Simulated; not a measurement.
Ta2C:

```
CELL_PARAMETERS angstrom
3.10590 0.00000 0.00000
-1.55295 2.68979 0.00000
0.00000 0.00000 4.94640
ATOMIC_POSITIONS crystal
Ta 0.66667 0.33333 0.74799
Ta 0.33333 0.66667 0.25201
C 0.00000 0.00000 0.00000
```

A run of the program on this cell left the log below. Logs are shortened: lines on timing, memory, paths and dates and some standing lists are left out, and cuts for length are marked.

```text
Warning: output.stress: scf.convergence.dr2_threshold = 1e-7 eV (the SCF's general default) is looser than the 3e-10 eV advised for a printed stress (1e-10 eV for each atom of the cell: 3). What an SCF threshold leaves in a stress goes as its square root, and in the free energy as the threshold itself, and one threshold admits the most on a small cell: of the crystals measured, under no hybrid functional and no lock of the moments, on runs that ended without the residual-converged pass, on stresses that held no estimate of that error, the worst erred by over 100 MPa in a component at 1e-7 eV an atom and by under 5 at 1e-10. Set scf.convergence.dr2_threshold to 3e-10 eV or tighter. The threshold is an SCF's pass mark: one that does not reach it within its budget of iterations ends unconverged, or closes short of it on a stop that the run arms, and scf.convergence.dr2_threshold's page says what that costs each kind of run
Warning: output.stress: scf.exx.energy_threshold = 1e-6 eV is looser than the 3e-8 eV advised for a stress under a hybrid functional (1e-8 eV for each atom of the cell: 3). Every SCF of the exchange loop can meet its threshold on dr2 while the loop round them stops early: no threshold on dr2 bounds what that leaves in the stress. Set scf.exx.energy_threshold to 3e-8 eV or tighter. The threshold is the loop's pass mark: a loop that does not reach it within its budget of cycles ends unconverged, and scf.exx.energy_threshold's page has the law
scf.n_extra_bands = 7 over 15 filled bands (N_el = 30.0): the run solves 22 bands
GPUs: using 1 of 1 available (devices: 1).
Engine: dft, x86_64-unknown-linux-gnu
Pseudopotentials: kind: paw
Pseudopotential: Ta, paw, valence charge 13, recommended cutoff 420 eV (normal), Ta.paw
Pseudopotential: C, paw, valence charge 4, recommended cutoff 420 eV (normal), C.paw
Functional definition: unnamed
  parameter a_1 = 0.25
  parameter omega_1 = 0.3/angstrom
  exchange = pbe_x + (-a_1)*pbe_x_sr(omega_1) + a_1*exact_x_sr(omega_1)
  correlation = pbe_c
device memory: the entry about to start is reckoned to put 0.5 GiB on a device that reports 60.7 GiB free (of which the cap on the GPU budget leaves the run 18.0 GiB)
GPU FFT provider: cuFFT
GPU libraries: cuBLAS 13.8.2, cuFFT 12.4.0, cuSOLVER 12.3.4
Crystal: 3 atoms, lattice volume = 41.323 Å³
Basis set: ecut = 420 eV, 809 PW (Γ), exchange–correlation on 48×48×72 points (8 copies of the dense FFT grid, shifted against one another)
Bands: 22, of which v1, the nominal top of the filled ones, is band 15 counted from 1 (14 counted from 0)
Symmetry: 12 space group operations
Space group: P-3m1 (ITA 164), of the structure as read, at distance tolerance 3.5e-5 Å
k-points: 12 of 75
Non-local potential: Ta, projectors of the file, l = 0: 3, l = 1: 2, l = 2: 2, l = 3: 1
Non-local potential: C, projectors of the file, l = 0: 2, l = 1: 2, l = 2: 1
PAW form: soft (Blöchl's): semilocal exchange-correlation on the pseudo side does not see the compensation charge
[... 65 lines left out ...]
Harris-Foulkes:  -20118.752029 eV  (|F-HF|=5.09e-11)
Internal energy: -20118.748809 eV  (E = F + TS)
E sigma→0 (E₀):  -20118.750419 eV
Entropy (-TS):   -0.003219 eV (-1.073 meV/atom)
Fermi energy:    18.638103 eV
--- Per-component energies (eV) ---
  E_band       = -241.805492
  E_kinetic    = 817.873140
  E_local      = -1177.947690  (includes V_loc(G=0)·N_el)
  E_nonlocal   = 58.512887
  E_hartree    = 406.074742
  E_xc         = -394.112327
  E_vxc        = -377.768294  (∫ρ·V_xc dr)
  E_exx        = -75.885345  (= α·E_x^exact, valence–valence)
  E_paw        = -16908.458136  (= ΣΔE_a)
  E_vpaw       = -222.854379  (= ΣTr[D̂ρ^β])
  E_aug_tail   = 0.000280  (compensation charges beyond the density's cutoff)
  E_ewald      = -2838.081539
  E_core_change = -6.724822  (= ΣΔE_core)
  E_smearing   = -0.003219  (= −TS)
  E_closure    = -0.000000  (closes the sum)
  Σ components = -20118.752029   (vs F -20118.752029, Δ=-3.64e-12)
--- Forces (eV/Å), atoms counted from 1 ---
  atom   1  Ta    -0.00000000    -0.00000000    -0.28986611
  atom   2  Ta     0.00000000     0.00000000     0.28986611
  atom   3  C     -0.00000000    -0.00000000     0.00000000
  max |Σ_I F_I| component: 6.73e-29 eV/Å
--- Stress (GPa, compression-positive) ---
       -0.476044       0.000000       0.000000
        0.000000      -0.476044      -0.000000
        0.000000      -0.000000      -0.862672
  P = ⅓ Tr σ = -0.6049 GPa (-6.049 kbar)
--- Band table (eV; the first three rows and the last of 12) ---
  k-point 0: bands = ["-52.9576", "-52.8761", "-18.6497", "-17.8288", "-17.8288", "-17.7136", "-17.7136", "-17.6350", "3.8515", "10.7845", "14.3699", "14.3699", "14.7942", "18.6151", "19.2177", "19.2177", "19.9099", "19.9099", "21.3312", "21.3312", "21.6400", "26.3692"]
  k-point 1: bands = ["-52.9373", "-52.8966", "-18.4121", "-17.8995", "-17.8004", "-17.8004", "-17.7422", "-17.7422", "4.2343", "10.0933", "14.1716", "14.1716", "15.6587", "17.4268", "18.5529", "18.5529", "21.0798", "21.0798", "22.4325", "22.4325", "22.9155", "24.5192"]
  k-point 2: bands = ["-52.9356", "-52.8676", "-18.5275", "-18.0830", "-17.9473", "-17.9122", "-17.7366", "-17.6801", "4.5776", "11.8179", "12.3246", "14.3769", "15.5536", "16.9183", "18.1474", "19.5691", "20.0491", "20.4076", "22.3233", "22.9132", "24.5610", "26.4067"]
  k-point 11: bands = ["-52.8733", "-52.8648", "-18.5274", "-18.4428", "-18.2048", "-18.0663", "-17.8859", "-17.8020", "5.8207", "11.4828", "12.9083", "13.5928", "16.1171", "16.6749", "17.3269", "19.6497", "21.9634", "22.5435", "23.1658", "24.2487", "25.5912", "26.4026"]
```

Task: Write the input and the command behind it.

Result: Band structure with HSE03, no spin polarisation. The files as run (others can give the same):

input
```
crystal:
  lattice:
    - [3.1059, 0.0, 0.0]
    - [-1.55295, 2.6897883016, 0.0]
    - [0.0, 0.0, 4.9464]
  atoms:
    - { symbol: Ta, position: [0.6666666667, 0.3333333333, 0.74799] }
    - { symbol: Ta, position: [0.3333333333, 0.6666666667, 0.25201] }
    - { symbol: C, position: [0.0, 0.0, 0.0] }
hamiltonian:
  xc: { exchange: pbe, correlation: pbe, exx: { coeff: 0.25, omega: 0.3 } }
  pseudopotentials: { kind: paw }
kpoints:
  mp_grid: { grid: [5, 5, 3] }
  band_path:
    path:
      - [[0.0, 0.0, 0.0], [0.5, 0.0, 0.0], [0.3333333333, 0.3333333333, 0.0], [0.0, 0.0, 0.0], [0.0, 0.0, 0.5], [0.5, 0.0, 0.5], [0.3333333333, 0.3333333333, 0.5], [0.0, 0.0, 0.5]]
      - [[0.5, 0.0, 0.5], [0.5, 0.0, 0.0]]
      - [[0.3333333333, 0.3333333333, 0.0], [0.3333333333, 0.3333333333, 0.5]]
    npoints: 4
scf:
  occupations: { method: fermi_dirac, width: 0.05 }
  n_extra_bands: 7
output:
  forces: true
  stress: true
  eigenvalues: true
  fatbands: false
```

Caveat: the k mesh is coarse (spacing up to 0.47 Å⁻¹), so the values aren't converged, least of all with exact exchange; spin-orbit coupling is left out, which moves the levels of the heavy elements; the PAW data sets come from PBE, with cores solved anew for the run's functional, which leaves a small shift of forces and pressure; the thresholds are loose for stress.

The HSE03 band structure behind this (3 atoms in its input) needed 26 s on one NVIDIA H100 GPU, with 2 threads of AMD EPYC 7R13 (Zen 3). The host was shared, so the time is rough. The program was a development build.
